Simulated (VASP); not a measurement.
Wanted: the native input for a VASP 6.6.1 run.

* Task: relaxation of cell and atoms
* Functional: BLYP
* Dispersion: D3(BJ)
* Potentials or basis: VASP PAW PBE potentials, release 64 (As, Ga_d)
* Cutoff: 600 eV
* k mesh: 8 × 8 × 4
* Occupations: fermi-dirac, width 0.05 eV
* Spin: no spin polarisation
* Further INCAR settings: ALGO = Normal; EDIFF = 1e-07; IBRION = 2; EDIFFG = -0.01; NSW = 60; ISIF = 3

The structure of GaAs lies in POSCAR:

```
GaAs
1.0
    3.9935904432      0.0000000000      0.0000000000
   -1.9967952216      3.4585507761      0.0000000000
    0.0000000000      0.0000000000      6.5861091900
As Ga
2 2
Direct
    0.6666666667      0.3333333333      0.8740159000
    0.3333333333      0.6666666667      0.3740159000
    0.6666666667      0.3333333333      0.4999841000
    0.3333333333      0.6666666667      0.9999841000
```

Measurements of this composition are mostly on another form, of space group No. 216.

One way to write it, as run:

INCAR

```
SYSTEM = GaAs
PREC     = Accurate       ! precision mode
ENCUT    = 600            ! plane-wave cutoff, eV
EDIFF    = 1E-7           ! SCF threshold, eV
ISMEAR   = -1             ! smearing method
SIGMA    = 0.05           ! smearing width, eV
LREAL    = .False.        ! projectors in reciprocal space
LASPH    = .True.         ! aspherical terms in the spheres
NELM     = 60             ! most SCF steps
ALGO     = Normal         ! electronic algorithm
ISIF     = 3              ! what is computed and relaxed
LWAVE    = .False.        ! write WAVECAR
LCHARG   = .False.        ! write CHGCAR
GGA      = B5             ! functional
ALDAX    = 1.0          
AGGAX    = 1.0          
AGGAC    = 1.0          
ALDAC    = 0.0          
IVDW     = 12             ! dispersion correction
VDW_S6   = 1.0          
VDW_S8   = 2.6996       
VDW_A1   = 0.4298       
VDW_A2   = 4.2359       
IBRION   = 2              ! ionic algorithm
NSW      = 60             ! ionic steps
EDIFFG   = -0.01          ! ionic threshold
```

KPOINTS

```
regular mesh
0
Gamma
  8 8 4
  0 0 0
```

Potentials or basis: VASP PAW PBE potentials, release 64 (As, Ga_d).

The run is started by

```console
$ cat potpaw_PBE.64/As/POTCAR potpaw_PBE.64/Ga_d/POTCAR > POTCAR
$ mpirun -np 1 vasp_std > vasp.out
```

Results of the run:

```json
{"Relaxed volume": "23.04 Å³/atom", "Relaxed cell": "a = 4.009 Å, b = 4.009 Å, c = 6.622 Å, α = 90.00°, β = 90.00°, γ = 120.00°", "Space group after relaxing (to 0.05 Å)": "P6_3mc (No. 186)", "Energy gained by relaxing": "0.9 meV/atom", "Ionic steps": "5", "Pressure after relaxing": "0.0 GPa", "Largest force after relaxing": "0.010 eV/Å", "Band gap on the k mesh": "0.24 eV, direct", "Dispersion energy per atom": "-0.728 eV"}
```

Caveat: the PAW data sets were made with another functional, which shifts forces and pressure a little.

Wall time 3.7 min on 1 thread of Intel(R) Xeon(R) Platinum 8488C (Sapphire Rapids), with other jobs on the host, peak memory 0.28 GiB.
